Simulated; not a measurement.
ScPt: one input, then a changed one

The cell is COD entry 1537628, as deposited and not checked against the literature; nothing was relaxed. The listed cell was then made from it by scaling, straining or moving an atom.

First run: DFT, PBE, all-electron LAPW, scalar-relativistic.

Command: `dft run input.yaml --threads 1 --pin off --max-ram 2048MiB --backend cpu --events-out ev --progress --plain --runs-dir out` The run took 2.2 min on 1 thread of Arm Neoverse V1, on a shared host, peak memory 0.72 GiB.

```yaml
crystal:
  lattice:
    - [3.27, 0.0, 0.0]
    - [0.0, 3.27, 0.0]
    - [0.0, 0.0, 3.27]
  atoms:
    - { symbol: Sc, position: [0.5172993884, 0.5172993884, 0.5] }
    - { symbol: Pt, position: [0.0, 0.0, 0.0] }
kpoints:
  mp_grid: { grid: [10, 10, 10] }
scf:
  occupations: { method: fermi_dirac, width: 0.05 }
hamiltonian:
  xc: pbe
  pseudopotentials: { kind: all_electron, lapw: { basis_error: 0.00025 } }
output:
  forces: true
  stress: true
  eigenvalues: true
```

Result: converged; pressure 4.99 GPa; largest force 0.305 eV/Å; 10 SCF iterations.

Spin polarisation is left out, and whether a magnetic state lies lower isn't shown here.

No spin–orbit coupling, which matters for the heavy atoms here.

The input is then changed:

```diff
@@ -7,8 +7,9 @@
     - { symbol: Sc, position: [0.5172993884, 0.5172993884, 0.5] }
     - { symbol: Pt, position: [0.0, 0.0, 0.0] }
+  symmetry: { detect: false }
 kpoints:
   mp_grid: { grid: [10, 10, 10] }
 scf:
-  occupations: { method: fermi_dirac, width: 0.05 }
+  occupations: { method: cold, width: 0.001 }
 hamiltonian:
   xc: pbe
```

(1) What does the second run give?

## Answers

(1) It converged; pressure 4.96 GPa; largest force 0.303 eV/Å; 10 SCF iterations.
